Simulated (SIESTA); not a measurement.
CuO (Tenorite) under changes of volume

One of the cells (10.135 Å³/atom); the others are scaled copies at fixed shape and fractional positions:

```
CELL_PARAMETERS angstrom
2.34185 -1.71130 0.00000
2.34185 1.71130 0.00000
-0.85003 0.00000 5.05787
ATOMIC_POSITIONS crystal
Cu 0.50000 0.00000 0.50000
Cu 0.00000 0.50000 0.00000
O 0.41840 0.58160 0.75000
O 0.58160 0.41840 0.25000
```

```yaml
Program: SIESTA 5.4.2
Functional: vdW-DF
Potentials_or_basis: PseudoDojo 0.4 standard (PBE files)
Basis: DZP (energy shift 0.002 Ry)
Grid_cutoff: 800 Ry
Energy_shift: 0.002 Ry
k_mesh: 10 × 10 × 5
Occupations: fermi-dirac, width 0.05 eV
Spin: no spin polarisation
```

```csv
volume (Å³/atom),energy over the lowest point (meV/atom),pressure (GPa),largest force (eV/Å)
9.527,118.89,29.7,0.290
9.730,84.87,24.3,0.207
9.932,?,?,?
10.135,35.69,15.0,0.060
10.338,19.28,11.1,0.004
10.540,7.51,7.6,0.064
10.743,0.00,4.4,0.119
```

Q: What does the run at 9.932 Å³/atom give?

A: Energy over the lowest point 57.32 meV/atom; pressure 19.4 GPa; largest force 0.130 eV/Å.

Worked out: A Birch-Murnaghan fit of order 3 (a polynomial in V^(-2/3)) to the other rows has its minimum at 11.06 Å³/atom, just outside them, with B0 = V·E''(V) = 139 GPa and B' = 4.7 at fixed shape and positions, which overstates the stiffness. It gives 57.45 meV/atom at 9.932 Å³/atom, against the run's 57.32, and -dE/dV = 19.4 GPa, against 19.4.

Energies are extrapolated to zero smearing.

Caveats: semicore shells carry a single zeta, which can move pressures by several GPa and volumes by a few percent; the potentials were made for another functional, which shifts forces and pressure; the basis of atomic orbitals isn't converged, which shifts pressures, moduli and gaps; the run has no spin polarisation.

Run times: 7 timed runs behind this (vdW-DF single point; inputs of 4 atoms) took 72 to 83 s of wall time each (median 75 s), on one thread of Arm Neoverse V2. Launch command of the longest: `siesta < CuO.fdf > CuO.out 2>&1`. The hosts were shared, so the times are rough.
